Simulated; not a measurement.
## CO on several surfaces: where does it stick?

Plane-wave DFT, PBE+D3(BJ), scalar-relativistic PAW potentials, cutoff 420 eV, no spin-orbit coupling; no spin polarisation. One CO on the relaxed slab of each surface, relaxed from 2 starts; the lowest end is kept. E_ads counts from the clean slab and the free molecule, negative is bound, no zero-point or thermal terms.

```tsv
surface	area per molecule (Å²)	slab thickness (Å)
Ag (Fm-3m)(111), top plane Ag	29	4.7
Ru (P6_3/mmc)(001), top plane Ru	25	6.4
ZrN (Fm-3m)(111), top plane Zr	36	6.6
GaN (P6_3mc)(100), top plane GaN closed with H	33	6.5
Cu (Fm-3m)(100), top plane Cu	25	5.3
```

Problem. Order the surfaces by binding, and say what becomes of the molecule.

Solution.
| surface | E_ads (eV) | ends as | lowest atom over the slab (Å) |
| --- | --- | --- | --- |
| ZrN (Fm-3m)(111), top plane Zr | -3.41 | one piece | 1.23 |
| Ru (P6_3/mmc)(001), top plane Ru | -2.15 | one piece | 1.89 |
| Cu (Fm-3m)(100), top plane Cu | -1.12 | one piece | 1.84 |
| Ag (Fm-3m)(111), top plane Ag | -0.38 | one piece | 2.12 |
| GaN (P6_3mc)(100), top plane GaN closed with H | -0.20 | one piece | 1.46 |

Problem. What does that mean for selective growth or etching at 500 K?

Solution. Where it stays in one piece the residence time is τ = 10⁻¹³ s × exp(−E_ads/k_BT): ZrN (Fm-3m)(111), top plane Zr 10^21 s, Ru (P6_3/mmc)(001), top plane Ru 10^9 s, Cu (Fm-3m)(100), top plane Cu 10^-2 s, Ag (Fm-3m)(111), top plane Ag 10^-9 s, GaN (P6_3mc)(100), top plane GaN closed with H 10^-11 s. Times of over a second mean that it doesn't desorb within a process step: it stays, reacts or is displaced. The spread of 3.21 eV between the strongest and the weakest surface is 75 k_BT, which favours ZrN (Fm-3m)(111), top plane Zr. Selectivity in a process also hangs on barriers, coverage, defects and the groups that really cover the surface; few starts were tried, so lower ends can exist.

Slabs are thin, meshes coarse (errors of a tenth or two of an eV), and their faces ideal or simply closed, not reconstructed as in a reactor.

Cost: about 300 core-minutes for the runs cited, on Intel Xeon Platinum 8259CL (Skylake/Cascade Lake), Arm Neoverse V2, Arm Neoverse V1 and other processors (shared hosts).